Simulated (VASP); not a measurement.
# Can a plain input be trusted? Self-consistent run, 7 materials

Plain means here: the program's defaults. The error is the difference from a run with the tightest settings of the same material.

| Material | Functional | Tolerance | Energy: error (meV/atom) | Worst error over its tolerance |
|---|---|---|---|---|
| Ta (I4/mmm) | rSCAN | energy within 2 meV/atom | 85.1 | 43 |
| BaS (molecule in box) | PBE | energy within 10 meV/atom | 13 | 1.3 |
| CdSe (P3m1) | PBE | energy within 10 meV/atom | 19 | 1.9 |
| SnO₂ (R3m) | PBE+TS | energy within 10 meV/atom | 7 | 0.65 |
| NaI (I4mm) | PBEsol | energy within 0.5 meV/atom | 4.91 | 9.8 |
| MgTe (slab) | PBE | energy within 2 meV/atom | 8.0 | 4 |
| BN (P3m1) | PBE+D3(BJ) | energy within 2 meV/atom | 7.4 | 3.7 |

6 of the 7 plain inputs miss the tolerance; the largest miss is Ta (I4/mmm), at 43 times it.

## A tuned input: Ta (I4/mmm), self-consistent run

RSCAN; PAW potentials Ta_pv (PBE set).

INCAR:
```
SYSTEM = Ta
METAGGA  = RSCAN          ! meta-GGA
ISMEAR   = 0              ! smearing method
SIGMA    = 0.2            ! smearing width, eV
LWAVE    = .False.        ! write WAVECAR
LCHARG   = .False.        ! write CHGCAR
ISIF     = 2              ! what is computed and relaxed
PREC     = Accurate       ! precision mode
LASPH    = .True.         ! aspherical terms in the spheres
LREAL    = .False.        ! projectors in reciprocal space
ALGO     = Normal         ! electronic algorithm
EDIFF    = 0.001          ! SCF threshold, eV
NELM     = 120            ! most SCF steps
GGA_COMPAT= .False.      
ENCUT    = 390            ! plane-wave cutoff, eV
LMIXTAU  = .True.       
NBANDS   = 7              ! bands
```

KPOINTS:
```
Automatic mesh
0
Gamma
  19 19 19
  0 0 0
```

POSCAR:
```
Ta
1.0
   -1.6512800000      1.6512800000      1.6347672000
    1.6512800000     -1.6512800000      1.6347672000
    1.6512800000      1.6512800000     -1.6347672000
Ta
1
Direct
    0.0000000000      0.0000000000      0.0000000000
```

Commands:
```
cat potpaw_PBE.64/Ta_pv/POTCAR > POTCAR
mpirun -np 1 vasp_std > vasp.out
```

Timing: 7 timed runs behind this took 5.2 min to 2.4 h of wall time each (median 31 min), on one MPI rank of various AMD EPYC and Intel Xeon processors. For example: PBEsol relaxation (2 atoms), 6.6 min; PBE+D3(BJ) relaxation (4 atoms), 9.6 min; PBE relaxation (3 runs, 2 to 6 atoms), 5.2 to 33 min each; rSCAN relaxation, 2.4 h. The times give a sense of scale, and aren't a controlled comparison. The hosts were shared with other jobs.
